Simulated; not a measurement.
MnSe (F-43m): does the start matter?

Computed with an electronic-structure code (plane waves, PAW): PBEsol+U, U_eff = 3.0 eV (Dudarev form) on Mn d, fully localised double counting, scalar-relativistic datasets, 420 eV, PAW set soft_2 (made for PBE), 6×6×6 mesh, Gaussian smearing of 0.05 eV.

```xyz
4
Lattice="0.0000 2.9100 2.9100 2.9100 0.0000 2.9100 5.8200 5.8200 0.0000" Properties=species:S:1:pos:R:3 pbc="T T T"
Mn    0.0000    0.0000    0.0000
Se    4.3650    4.3650    4.3650
Mn    2.9100    2.9100    0.0000
Se    7.2750    7.2750    4.3650
```

The structure is that of a cell as deposited in COD, unrelaxed. The cell shown is twice the primitive one, so that more magnetic patterns fit.

Cell and atoms stay fixed, and the cell was started in 6 ways, without spin–orbit coupling. The starts were built for 5 d electrons on Mn, a formal count that the converged states needn't keep. Starting moments of the plain starts: Mn1 5.00; Mn3 -5.00 μB (atoms counted from 1).

Energies count from the lowest free state found; constrained states (a lock kept on the moments, or spin off) can lie above or below free ones. A natural orbital (eigenvector of a shell's occupation matrix) is counted as filled above 0.75 (0.9 in a metal) and as partly filled from 0.35 up to that; ↑ and ↓ are the spin channels.

| state | reached from | ΔE (meV/atom) | gap (eV) | P (GPa) | cell spin moment (μB) | site spin moments (μB) | shell filling | Hubbard energy (eV/cell) | flags |
| --- | --- | --- | --- | --- | --- | --- | --- | --- | --- |
| 1 | random orbitals: random mixtures, one electron fewer (draw 7); typed shells with each spin channel wholly full or empty (5+0 electrons), held for 5 iterations; natural orbitals of the symmetric run, filled by rank; 3 more | 0.0 | 1.65 | 1.5 | 0.00 | Mn 4.31, -4.31 | Mn 5↑ 0↓, 5.31 e; Mn 0↑ 5↓, 5.31 e | 1.06 | – |

The lowest free state (state 1) has 5 d electrons in filled orbitals, 5 of them unpaired, the high-spin filling, a gap of 1.65 eV. Its natural occupations are Mn1 spin up: 0.99 0.99 0.99 1.00 1.00; Mn1 spin down: 0.03 0.03 0.09 0.09 0.10; Mn3 spin up: 0.03 0.03 0.09 0.09 0.10; Mn3 spin down: 0.99 0.99 0.99 1.00 1.00. Since all bands are wholly filled or empty, the fractional occupations (0.09, 0.10) come from mixing of the shell with the neighbours' orbitals (covalency), not from partly filled bands.

All 6 free starts end within 3 meV/atom of the lowest, so here the result hardly hangs on the start.

Every start opposed the Mn moments, so their parallel order wasn't tried.

Opposed moments on the two ions of this cell turn 6 of the 12 nearest magnetic neighbours at 4.12 Å against each other; some of these neighbours are also nearest neighbours of each other, so no collinear order can turn them all.

In the lowest free state the fixed cell carries a pressure of 1.5 GPa (the cell is smaller than this level of theory would relax to) and forces up to 0.11 eV/Å; relaxing would change energies and could change the order of close states.

Other starts might reach a lower state still. The value of U was drawn from a range and not derived for this compound; another value can change gaps, moments and the order of states. A gap on the mesh alone may shrink between mesh points. Site moments are integrated in small spheres and here fall short of the shell's N↑ − N↓.

Run times: 11 timed runs behind this (inputs of 4 atoms) took 6.8 s to 1.9 min of wall time each (median 16 s), on 2 threads of Intel Xeon 6975P-C (Granite Rapids). Launch command: `dft run input.yaml --threads 2 --pin off --max-ram 3072MiB --backend cpu --events-out ev --progress --plain --runs-dir out`. The hosts were shared with other jobs. The program was a development build.
